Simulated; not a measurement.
Input for the program (plane-wave DFT, PAW):

```yaml
crystal:
  lattice:
    - [18.7, 0.0, 0.0]
    - [0.0, 19.4, 0.0]
    - [0.0, 0.0, 6.3938254169]
  atoms:
    - { symbol: Ga, position: [0.4481136703, 0.3556216066, 0.4999503397], spin: 0.3 }
    - { symbol: Ga, position: [0.3443410108, 0.5288756787, 0.4999503397], spin: 0.3 }
    - { symbol: Ga, position: [0.6556589892, 0.3556216066, 0.4999503397], spin: 0.3 }
    - { symbol: Ga, position: [0.5518863297, 0.5288756787, 0.4999503397], spin: 0.3 }
    - { symbol: Ga, position: [0.4481136703, 0.7021297507, 0.4999503397], spin: 0.3 }
    - { symbol: Ga, position: [0.7594316486, 0.5288756787, 0.4999503397], spin: 0.3 }
    - { symbol: Ga, position: [0.6556589892, 0.7021297507, 0.4999503397], spin: 0.3 }
    - { symbol: Ga, position: [0.4481136703, 0.240118892, 0.9999503397], spin: 0.3 }
    - { symbol: Ga, position: [0.3443410108, 0.413372964, 0.9999503397], spin: 0.3 }
    - { symbol: Ga, position: [0.2405683514, 0.586627036, 0.9999503397], spin: 0.3 }
    - { symbol: Ga, position: [0.5518863297, 0.413372964, 0.9999503397], spin: 0.3 }
    - { symbol: Ga, position: [0.4481136703, 0.586627036, 0.9999503397], spin: 0.3 }
    - { symbol: Ga, position: [0.7594316486, 0.413372964, 0.9999503397], spin: 0.3 }
    - { symbol: Ga, position: [0.6556589892, 0.586627036, 0.9999503397], spin: 0.3 }
    - { symbol: Ga, position: [0.5518863297, 0.759881108, 0.9999503397], spin: 0.3 }
    - { symbol: P, position: [0.4481136703, 0.3556216066, 0.8740496603], spin: 0.3 }
    - { symbol: P, position: [0.3443410108, 0.5288756787, 0.8740496603], spin: 0.3 }
    - { symbol: P, position: [0.6556589892, 0.3556216066, 0.8740496603], spin: 0.3 }
    - { symbol: P, position: [0.5518863297, 0.5288756787, 0.8740496603], spin: 0.3 }
    - { symbol: P, position: [0.4481136703, 0.7021297507, 0.8740496603], spin: 0.3 }
    - { symbol: P, position: [0.7594316486, 0.5288756787, 0.8740496603], spin: 0.3 }
    - { symbol: P, position: [0.6556589892, 0.7021297507, 0.8740496603], spin: 0.3 }
    - { symbol: P, position: [0.4481136703, 0.240118892, 0.3740496603], spin: 0.3 }
    - { symbol: P, position: [0.3443410108, 0.413372964, 0.3740496603], spin: 0.3 }
    - { symbol: P, position: [0.2405683514, 0.586627036, 0.3740496603], spin: 0.3 }
    - { symbol: P, position: [0.5518863297, 0.413372964, 0.3740496603], spin: 0.3 }
    - { symbol: P, position: [0.4481136703, 0.586627036, 0.3740496603], spin: 0.3 }
    - { symbol: P, position: [0.7594316486, 0.413372964, 0.3740496603], spin: 0.3 }
    - { symbol: P, position: [0.6556589892, 0.586627036, 0.3740496603], spin: 0.3 }
    - { symbol: P, position: [0.5518863297, 0.759881108, 0.3740496603], spin: 0.3 }
basis:
  ecutwfc: 420
kpoints:
  mp_grid: { grid: [1, 1, 5] }
hamiltonian:
  xc: pbe
scf:
  occupations: { method: gaussian, width: 0.05 }
  lower_state_search: "off"
output:
  forces: true
  stress: true
  eigenvalues: true
  populations: true
  write_density: true
  write_potential: true
  elf: true
  volumetric_format: npy
magnetization:
  spin_polarized: true
relax:
  adjacent_minimum: "off"
  f_tol: 0.02
  max_steps: 45
  cell: { fix: [a, b, alpha, beta, gamma], stress_tol: 0.03 }
```

Command:
```bash
dft run input.yaml --threads 4 --pin off --max-ram 11264MiB --backend cpu --events-out ev --progress --plain --runs-dir out
```

All numbers below come from DFT PBE, scalar-relativistic, plane waves, PAW.

From the run's log, abridged:

```
Pseudopotentials: kind: paw
Pseudopotential: Ga, paw, valence charge 13, recommended cutoff 420 eV (normal)
Pseudopotential: P, paw, valence charge 5, recommended cutoff 420 eV (normal)
Functional definition: PBE
Crystal: 30 atoms, lattice volume = 2319.552 Å³
Basis set: ecut = 420 eV, 45335 PW (Γ), exchange–correlation on 250×270×90 points (8 copies of the dense FFT grid, shifted against one another)
Bands: 170, of which v1, the nominal top of the filled ones, is band 135 counted from 1 (134 counted from 0)
Symmetry: 1 space group operations
Space group: P1 (ITA 1), of the structure as read, at distance tolerance 1.3e-4 Å
Magnetic group: BNS 1.1 (UNI 1), of the structure as read, at distance tolerance 1.3e-4 Å
k-points: 3 of 5 (time reversal used)
Initial density: superposition of atomic densities (neutral atoms: chi_scale 0, normalization atom)
Starting moments: Σ|m| = 9 μB on 30 of 30 sites
Initial wavefunctions: pseudopotential atomic-orbital guess
Functional: x = pbe(κ = 0.804, μ = 0.21951497), c = pbe(β = 0.06672455)
SCF iter   1: F=—  HF=-68082.349325 eV  |F-HF|=—  |Δ(HF+E_count)|=         —  Δρ=1.88e-2 (↑1.57e-2 ↓1.88e-2) dr2=3.34e1  dr2_m=2.91e0  M=0.000 μB ∫|m|=0.693 μB  β_m=0.30  ethr=3.10e-3  ⟨swp⟩=7.7  Hψ=4332  notcnv=0  defer=27
spin=Collinear: Resta preconditioning applied to the charge; magnetization (m = ρ↑ − ρ↓) channel mixes plain (no charge-response kernel on spin).
SCF iter   2: F=—  HF=-68075.640258 eV  |F-HF|=—  |Δ(HF+E_count)|=    6.71e0  Δρ=1.20e-2 (↑9.22e-3 ↓1.20e-2) dr2=5.34e0  dr2_m=1.43e0  M=1.167 μB ∫|m|=1.496 μB  β_m=0.30  ethr=3.10e-3  ⟨swp⟩=3.3  Hψ=1755  notcnv=0  defer=180
spin=Collinear: LDOS preconditioning applied to the charge; magnetization (m = ρ↑ − ρ↓) channel mixes plain (no charge-response kernel on spin).
SCF iter   3: F=—  HF=-68075.031658 eV  |F-HF|=—  |Δ(HF+E_count)|=   6.09e-1  Δρ=7.84e-3 (↑6.46e-3 ↓7.84e-3) dr2=2.52e0  dr2_m=7.07e-1  M=1.322 μB ∫|m|=1.539 μB  β_m=0.30  ethr=1.98e-3  ⟨swp⟩=2.0  Hψ=1126  notcnv=0  defer=180
SCF iter   4: F=—  HF=-68074.827910 eV  |F-HF|=—  |Δ(HF+E_count)|=   2.04e-1  Δρ=4.58e-3 (↑4.10e-3 ↓4.58e-3) dr2=3.93e-1  dr2_m=3.60e-1  M=1.242 μB ∫|m|=1.476 μB  β_m=0.30  ethr=9.33e-4  ⟨swp⟩=2.8  Hψ=1111  notcnv=0  defer=180
SCF iter   5: F=—  HF=-68074.833592 eV  |F-HF|=—  |Δ(HF+E_count)|=   5.68e-3  Δρ=3.15e-3 (↑2.89e-3 ↓3.15e-3) dr2=1.13e-1  dr2_m=1.82e-1  M=1.346 μB ∫|m|=1.553 μB  β_m=0.30  ethr=1.45e-4  ⟨swp⟩=4.0  Hψ=1349  notcnv=0  defer=164
SCF iter   6: F=—  HF=-68074.850123 eV  |F-HF|=—  |Δ(HF+E_count)|=   1.65e-2  Δρ=2.18e-3 (↑2.04e-3 ↓2.18e-3) dr2=2.58e-2  dr2_m=9.24e-2  M=1.329 μB ∫|m|=1.534 μB  β_m=0.30  ethr=4.17e-5  ⟨swp⟩=2.0  Hψ=1158  notcnv=0  defer=164
SCF iter   7: F=—  HF=-68074.862252 eV  |F-HF|=—  |Δ(HF+E_count)|=   1.21e-2  Δρ=1.53e-3 (↑1.49e-3 ↓1.53e-3) dr2=1.08e-2  dr2_m=4.76e-2  M=1.360 μB ∫|m|=1.557 μB  β_m=0.30  ethr=9.55e-6  ⟨swp⟩=2.0  Hψ=1143  notcnv=0  defer=164
Mixer restart at iter 7: flushing history
spin-set hold released at iteration 7 (site moments contracting): the magnetisation degrees of freedom join the quasi-Newton model from the next iteration; the mixer history was flushed
SCF iter   8: F=—  HF=-68074.870153 eV  |F-HF|=—  |Δ(HF+E_count)|=   7.90e-3  Δρ=1.13e-3 (↑1.07e-3 ↓1.13e-3) dr2=1.17e-2  dr2_m=2.51e-2  M=1.392 μB ∫|m|=1.588 μB  β_m=0.65  ethr=4.00e-6  ⟨swp⟩=2.0  Hψ=1136  notcnv=0  defer=164
SCF iter   9: F=—  HF=-68074.884446 eV  |F-HF|=—  |Δ(HF+E_count)|=   1.43e-2  Δρ=2.62e-4 (↑1.83e-4 ↓2.62e-4) dr2=7.32e-3  dr2_m=7.97e-4  M=1.526 μB ∫|m|=1.733 μB  β_m=0.82  ethr=4.00e-6  ⟨swp⟩=2.5  Hψ=1421  notcnv=0  defer=164
SCF iter  10: F=—  HF=-68074.888385 eV  |F-HF|=—  |Δ(HF+E_count)|=   3.94e-3  Δρ=2.20e-4 (↑2.20e-4 ↓1.88e-4) dr2=3.17e-3  dr2_m=6.61e-4  M=1.691 μB ∫|m|=1.898 μB  β_m=0.73  ethr=2.71e-6  ⟨swp⟩=2.0  Hψ=1570  notcnv=0  defer=164
SCF iter  11: F=—  HF=-68074.889939 eV  |F-HF|=—  |Δ(HF+E_count)|=   1.55e-3  Δρ=2.04e-4 (↑2.04e-4 ↓1.40e-4) dr2=6.86e-4  dr2_m=5.93e-4  M=1.777 μB ∫|m|=1.990 μB  β_m=0.87  ethr=1.18e-6  ⟨swp⟩=2.2  Hψ=1638  notcnv=0  defer=164
SCF iter  12: F=—  HF=-68074.892198 eV  |F-HF|=—  |Δ(HF+E_count)|=   2.26e-3  Δρ=1.79e-4 (↑1.79e-4 ↓1.24e-4) dr2=9.54e-4  dr2_m=4.52e-4  M=1.859 μB ∫|m|=2.080 μB  β_m=0.93  ethr=2.54e-7  ⟨swp⟩=3.0  Hψ=1709  notcnv=0  defer=164
SCF iter  13: F=—  HF=-68074.895509 eV  |F-HF|=—  |Δ(HF+E_count)|=   3.31e-3  Δρ=8.30e-5 (↑8.30e-5 ↓5.83e-5) dr2=5.39e-4  dr2_m=5.87e-5  M=1.993 μB ∫|m|=2.245 μB  β_m=0.87  ethr=2.54e-7  ⟨swp⟩=3.3  Hψ=1969  notcnv=0  defer=164
SCF iter  14: F=—  HF=-68074.895632 eV  |F-HF|=—  |Δ(HF+E_count)|=   1.23e-4  Δρ=5.75e-5 (↑3.87e-5 ↓5.75e-5) dr2=2.39e-4  dr2_m=3.37e-5  M=2.031 μB ∫|m|=2.303 μB  β_m=0.85  ethr=2.00e-7  ⟨swp⟩=2.3  Hψ=1783  notcnv=0  defer=164
SCF iter  15: F=—  HF=-68074.895703 eV  |F-HF|=—  |Δ(HF+E_count)|=   7.12e-5  Δρ=2.40e-5 (↑1.45e-5 ↓2.40e-5) dr2=4.56e-5  dr2_m=4.80e-6  M=2.019 μB ∫|m|=2.288 μB  β_m=0.89  ethr=8.85e-8  ⟨swp⟩=2.0  Hψ=1670  notcnv=0  defer=164
SCF iter  16: F=—  HF=-68074.895540 eV  |F-HF|=—  |Δ(HF+E_count)|=   1.62e-4  Δρ=1.15e-5 (↑1.02e-5 ↓1.15e-5) dr2=1.18e-5  dr2_m=1.42e-6  M=2.019 μB ∫|m|=2.288 μB  β_m=0.79  ethr=1.69e-8  ⟨swp⟩=2.5  Hψ=1788  notcnv=0  defer=164
SCF iter  17: F=—  HF=-68074.895544 eV  |F-HF|=—  |Δ(HF+E_count)|=   3.27e-6  Δρ=5.59e-6 (↑4.56e-6 ↓5.59e-6) dr2=2.44e-6  dr2_m=3.66e-7  M=2.016 μB ∫|m|=2.283 μB  β_m=0.81  ethr=4.39e-9  ⟨swp⟩=2.3  Hψ=1693  notcnv=0  defer=164
SCF iter  18: F=—  HF=-68074.895545 eV  |F-HF|=—  |Δ(HF+E_count)|=   8.05e-7  Δρ=3.39e-6 (↑2.46e-6 ↓3.39e-6) dr2=9.92e-7  dr2_m=1.27e-7  M=2.015 μB ∫|m|=2.282 μB  β_m=0.84  ethr=9.02e-10  ⟨swp⟩=2.7  Hψ=1682  notcnv=0  defer=164
SCF iter  19: F=—  HF=-68074.895545 eV  |F-HF|=—  |Δ(HF+E_count)|=   3.88e-7  Δρ=1.64e-6 (↑1.40e-6 ↓1.64e-6) dr2=3.18e-7  dr2_m=2.68e-8  M=2.014 μB ∫|m|=2.281 μB  β_m=0.74  ethr=3.67e-10  ⟨swp⟩=2.5  Hψ=1659  notcnv=0  defer=164
SCF iter  20: F=-68074.895545 eV  HF=-68074.895545 eV  |F-HF|=2.63e-8  |Δ(HF+E_count)|=   2.54e-8  Δρ=9.27e-7 (↑9.27e-7 ↓9.17e-7) dr2=7.31e-8  dr2_m=1.25e-8  M=2.014 μB ∫|m|=2.281 μB  β_m=0.75  ethr=3.70e-11  ⟨swp⟩=21.7  Hψ=9951  notcnv=0
SCF iter  21: F=-68074.895545 eV  HF=-68074.895545 eV  |F-HF|=1.79e-8  |Δ(HF+E_count)|=   3.48e-8  Δρ=6.52e-7 (↑6.52e-7 ↓5.93e-7) dr2=4.46e-8  dr2_m=5.01e-9  M=2.014 μB ∫|m|=2.281 μB  β_m=0.88  ethr=2.71e-11  ⟨swp⟩=7.7  Hψ=6779  notcnv=0
   ...
SCF 10 converged in 7 iterations: F = -68081.775714 eV  dr2 = 5.79e-11
WARN: The output density's exchange-correlation potential varies sharply where the density is thin. Do not read a vacuum level from v_tot or v_xc, or from such a field of the output density. On a cell that repeats whose density bears no net charge and no dipole along the vacuum's axis use v_es (v_loc + v_h of the components); under efield.dipole_correction with no amplitude use v_es + v_field, which holds any external_charges[].barrier, or the levels of the report's work_function block, which leave it out; under a non-zero efield.amplitude the vacuum is tilted and has no level; on a cell that repeats and bears such a dipole with no correction it is tilted too, and efield.dipole_correction wi ...
SCF converged after 7 iterations
Magnetization: 0.0000 μB (135.0000 up, 135.0000 down)
Absolute magnetization: 0.0000 μB (∫|ρ↑−ρ↓|, with the PAW one-centre terms)
Spin contamination: 0.0000 ħ² per cell (⟨S²⟩ above its minimum at these occupations)
Per-site moments (μB) at R_I (Å): [(8.24086309e-9, 0.98516324), (8.33060461e-9, 0.98520792), (9.42236706e-9, 0.95496125), (3.27123455e-9, 0.98638738), (9.55375835e-9, 0.95495259), (0.0, 0.94996058), (0.0, 0.94996735), (-3.59267728e-8, 0.88390164), (1.39118812e-9, 0.93529166), (-3.70752036e-8, 0.88390450), (0.0, 0.97973920), (0.0, 0.97972459), (-1.80002775e-9, 0.96350552), (-7.62090468e-9, 0.98671324), (-1.85970767e-9, 0.96352696), (-1.40969946e-8, 0.94480531), (-1.42731490e-8, 0.94478465), (-3.48139803e-9, 0.95496125), (0.0, 0.98626785), (-3.28724430e-9, 0.95495259), (2.16573040e-8, 0.94996058), (2.18184198e-8, 0.94996735), (9.28770994e-8, 0.88390164), (-1.95520833e-9, 0.93529166), (9.623799 ...
Free energy (F): -68081.775714 eV
Harris-Foulkes:  -68081.775714 eV  (|F-HF|=2.91e-11)
Internal energy: -68081.775714 eV  (E = F + TS)
E sigma→0 (E₀):  -68081.775714 eV
Fermi energy:    -1.431567 eV
--- Per-component energies (eV) ---
  E_band       = -3287.531206
  E_kinetic    = 2757.381189
  E_local      = -146002.756663  (includes V_loc(G=0)·N_el)
  E_nonlocal   = 6871.490886
  E_hartree    = 70551.820306
  E_xc         = -1942.868780
  E_vxc        = -1758.048671  (∫ρ·V_xc dr)
  E_paw        = -38359.965312  (= ΣΔE_a)
  E_vpaw       = -6259.238057  (= ΣTr[D̂ρ^β])
  E_aug_tail   = -0.001633  (compensation charges beyond the density's cutoff)
  E_ewald      = 38043.124294
  E_smearing   =  0.000000  (= −TS)
--- Forces (eV/Å), atoms counted from 1 ---
  atom   1  Ga    -0.00309569    -0.00192127    -0.00022648
  atom   2  Ga    -0.00317971    -0.00172124    -0.00019887
  atom   3  Ga    -0.00207221     0.00304313    -0.00023058
  atom   4  Ga     0.00670755     0.00388975    -0.00211047
  atom   5  Ga     0.00162344    -0.00332692    -0.00021709
  atom   6  Ga    -0.00072382    -0.00528671     0.00048818
  atom   7  Ga    -0.00496945     0.00203027     0.00050306
  atom   8  Ga    -0.00262163    -0.00178149    -0.00009037
  atom   9  Ga     0.00730184     0.00419559    -0.00613476
  atom  10  Ga    -0.00281518    -0.00138151    -0.00012895
  atom  11  Ga     0.00251107    -0.00104366    -0.00245483
  atom  12  Ga     0.00035259     0.00269835    -0.00247043
  atom  13  Ga     0.00134269     0.00172577     0.00054801
  atom  14  Ga    -0.00438718    -0.00253749    -0.00254199
  atom  15  Ga     0.00218966     0.00034842     0.00054429
  atom  16  P     -0.00162137     0.00336998    -0.00013358
  atom  17  P      0.00208408    -0.00305038    -0.00010058
  atom  18  P     -0.00069941    -0.00006352     0.00114200
  atom  19  P     -0.00474823    -0.00273101     0.00273799
  atom  20  P     -0.00041700    -0.00062339     0.00114218
  atom  21  P      0.00101370    -0.00036089     0.00117116
  atom  22  P      0.00019304     0.00101513     0.00120543
  atom  23  P      0.00735154     0.00227020    -0.00001192
  atom  24  P     -0.00266547    -0.00152150     0.00428661
  atom  25  P      0.00555912     0.00518870    -0.00004099
  atom  26  P      0.00294492    -0.00104755     0.00549942
  atom  27  P      0.00053264     0.00307513     0.00547731
  atom  28  P     -0.00280439    -0.00232186    -0.00303927
  atom  29  P     -0.00144074    -0.00084877    -0.00157330
  atom  30  P     -0.00344933    -0.00127913    -0.00304305
--- Stress (GPa, compression-positive) ---
       -0.004268      -0.002878      -0.000657
       -0.002878      -0.000764      -0.000382
       -0.000657      -0.000382       0.000111
  P = ⅓ Tr σ = -0.0016 GPa (-0.016 kbar)
--- Band table (eV; the first three rows and the last of 6) ---
  k-point 0 ↑: bands = ["-17.0479", "-17.0292", "-17.0025", "-16.9471", "-16.9287", "-16.9150", "-16.9028", "-16.8936", "-16.8885", "-16.8747", "-16.8739", "-16.8523", "-16.8387", "-16.7720", "-16.7707", "-16.7691", "-16.7651", "-16.7213", "-16.7084", "-16.7078", "-16.7011", "-16.6605", "-16.6545", "-16.6520", "-16.6357", "-16.6168", "-16.6110", "-16.6016", "-16.5952", "-16.5948", "-16.5929", "-16.5809", "-16.5796", "-16.5780", "-16.5714", "-16.5631", "-16.5627", "-16.5516", "-16.5357", "-16.5351", "-16.5218", "-16.5103", "-16.5054", "-16.5021", "-16.4935", "-16.4876", "-16.4859", "-16.4793", "-16.4768", "-16.4715", "-16.4531", "-16.4513", "-16.4462", "-16.4439", "-16.4394", "-16.4387", "-16 ...
  k-point 1 ↑: bands = ["-17.0480", "-17.0304", "-17.0028", "-16.9472", "-16.9285", "-16.9164", "-16.9028", "-16.8935", "-16.8870", "-16.8746", "-16.8738", "-16.8522", "-16.8385", "-16.7711", "-16.7706", "-16.7691", "-16.7643", "-16.7216", "-16.7085", "-16.7084", "-16.7019", "-16.6598", "-16.6539", "-16.6515", "-16.6360", "-16.6188", "-16.6147", "-16.6064", "-16.5959", "-16.5958", "-16.5932", "-16.5808", "-16.5766", "-16.5751", "-16.5684", "-16.5640", "-16.5633", "-16.5535", "-16.5329", "-16.5322", "-16.5205", "-16.5107", "-16.5039", "-16.5015", "-16.4956", "-16.4885", "-16.4852", "-16.4793", "-16.4755", "-16.4705", "-16.4523", "-16.4500", "-16.4450", "-16.4416", "-16.4396", "-16.4372", "-16 ...
  k-point 2 ↑: bands = ["-17.0481", "-17.0324", "-17.0033", "-16.9473", "-16.9281", "-16.9182", "-16.9028", "-16.8934", "-16.8848", "-16.8745", "-16.8737", "-16.8520", "-16.8383", "-16.7706", "-16.7697", "-16.7691", "-16.7630", "-16.7220", "-16.7095", "-16.7087", "-16.7030", "-16.6581", "-16.6524", "-16.6508", "-16.6369", "-16.6220", "-16.6193", "-16.6132", "-16.5992", "-16.5968", "-16.5941", "-16.5795", "-16.5730", "-16.5699", "-16.5668", "-16.5638", "-16.5619", "-16.5566", "-16.5298", "-16.5269", "-16.5175", "-16.5128", "-16.5018", "-16.5017", "-16.4973", "-16.4897", "-16.4849", "-16.4794", "-16.4735", "-16.4687", "-16.4508", "-16.4482", "-16.4430", "-16.4389", "-16.4379", "-16.4357", "-16 ...
  k-point 2 ↓: bands = ["-17.0481", "-17.0324", "-17.0033", "-16.9473", "-16.9281", "-16.9182", "-16.9028", "-16.8934", "-16.8848", "-16.8745", "-16.8737", "-16.8520", "-16.8383", "-16.7706", "-16.7697", "-16.7691", "-16.7630", "-16.7220", "-16.7095", "-16.7087", "-16.7030", "-16.6581", "-16.6524", "-16.6508", "-16.6369", "-16.6220", "-16.6193", "-16.6132", "-16.5992", "-16.5968", "-16.5941", "-16.5795", "-16.5730", "-16.5699", "-16.5668", "-16.5638", "-16.5619", "-16.5566", "-16.5298", "-16.5269", "-16.5175", "-16.5128", "-16.5018", "-16.5017", "-16.4973", "-16.4897", "-16.4849", "-16.4794", "-16.4735", "-16.4687", "-16.4508", "-16.4482", "-16.4430", "-16.4389", "-16.4379", "-16.4357", "-16 ...
--- Relaxed structure (9 steps of the walk, 8 accepted, 1 SCFs on fresh bases) ---
  F+E_penalty+E_count = -68081.77571427 eV   max|allowed force component| = 7.352e-3 eV/Å   (the final SCF, on the basis selected at the relaxed cell)
  cell:  # Å, volume = 2295.6036 Å³
    - [18.7, 2.35219499e-113, -1.70120680e-113]
    - [2.44024507e-113, 19.4, -1.17421432e-112]
    - [-5.81669480e-114, -3.86995947e-113, 6.32781179]
  atoms:
    - { symbol: Ga, position: [0.44042217, 0.34852937, 0.46394240] }
    - { symbol: Ga, position: [0.33413063, 0.52599402, 0.46393898] }
    - { symbol: Ga, position: [0.65553246, 0.37912553, 0.51880079] }
    - { symbol: Ga, position: [0.55083921, 0.52829757, 0.47827386] }
    - { symbol: Ga, position: [0.46916073, 0.69028859, 0.51881401] }
    - { symbol: Ga, position: [0.73956812, 0.51511613, 0.52372392] }
    - { symbol: Ga, position: [0.63335707, 0.69241223, 0.52370674] }
    - { symbol: Ga, position: [0.45002443, 0.26840244, 1.08362161] }
    - { symbol: Ga, position: [0.36664061, 0.42578179, 1.03404191] }
    - { symbol: Ga, position: [0.26694227, 0.57408062, 1.08361225] }
    - { symbol: Ga, position: [0.55834927, 0.41361722, 0.97791727] }
    - { symbol: Ga, position: [0.45156862, 0.59190607, 0.97791298] }
    - { symbol: Ga, position: [0.73038155, 0.43048339, 1.00677981] }
    - { symbol: Ga, position: [0.66277836, 0.59058708, 0.96808120] }
    - { symbol: Ga, position: [0.55272301, 0.72707907, 1.00678160] }
    - { symbol: P, position: [0.44961231, 0.35778511, 0.84714223] }
    - { symbol: P, position: [0.34703967, 0.52904497, 0.84714013] }
    - { symbol: P, position: [0.65621247, 0.34419442, 0.86862431] }
    - { symbol: P, position: [0.55451702, 0.53034003, 0.85714863] }
    - { symbol: P, position: [0.43811392, 0.70830976, 0.86863743] }
    - { symbol: P, position: [0.77190936, 0.53485251, 0.86963635] }
    - { symbol: P, position: [0.66725599, 0.70955399, 0.86961940] }
    - { symbol: P, position: [0.45179333, 0.22778471, 0.39848108] }
    - { symbol: P, position: [0.33186350, 0.40642632, 0.37213749] }
    - { symbol: P, position: [0.23131161, 0.59583721, 0.39846959] }
    - { symbol: P, position: [0.54761035, 0.41164060, 0.35662297] }
    - { symbol: P, position: [0.44441692, 0.58393665, 0.35662257] }
    - { symbol: P, position: [0.76365347, 0.40990712, 0.35923665] }
    - { symbol: P, position: [0.65778915, 0.58780516, 0.35129226] }
    - { symbol: P, position: [0.55089089, 0.76513967, 0.35923944] }
--- Löwdin populations: 30 sites ---
  site symbol q [e]    m [muB]
     0     Ga     12.9096     0.0000
     1     Ga     12.9096     0.0000
     2     Ga     12.7760     0.0000
     3     Ga     12.9645     0.0000
     4     Ga     12.7758     0.0000
     5     Ga     12.7814     0.0000
     6     Ga     12.7818     0.0000
     7     Ga     12.7410     0.0000
     8     Ga     12.7849     0.0000
     9     Ga     12.7412     0.0000
    10     Ga     12.9507     0.0000
    11     Ga     12.9508     0.0000
    12     Ga     12.7759     0.0000
    13     Ga     12.9425     0.0000
    14     Ga     12.7758     0.0000
    15      P      5.0083     0.0000
    16      P      5.0083     0.0000
    17      P      5.1108     0.0000
    18      P      5.0567     0.0000
    19      P      5.1104     0.0000
    20      P      5.1048     0.0000
    21      P      5.1052     0.0000
    22      P      5.1458     0.0000
    23      P      5.1081     0.0000
    24      P      5.1463     0.0000
    25      P      5.0422     0.0000
    26      P      5.0422     0.0000
    27      P      5.0974     0.0000
    28      P      5.0501     0.0000
    29      P      5.0973     0.0000
  spilling = 0.004462 (of n_electrons = 270.000000)
```

The relaxation met its thresholds.

Time: 72 min on 4 threads of AMD EPYC (Zen 3) (shared host), peak memory 7.4 GiB.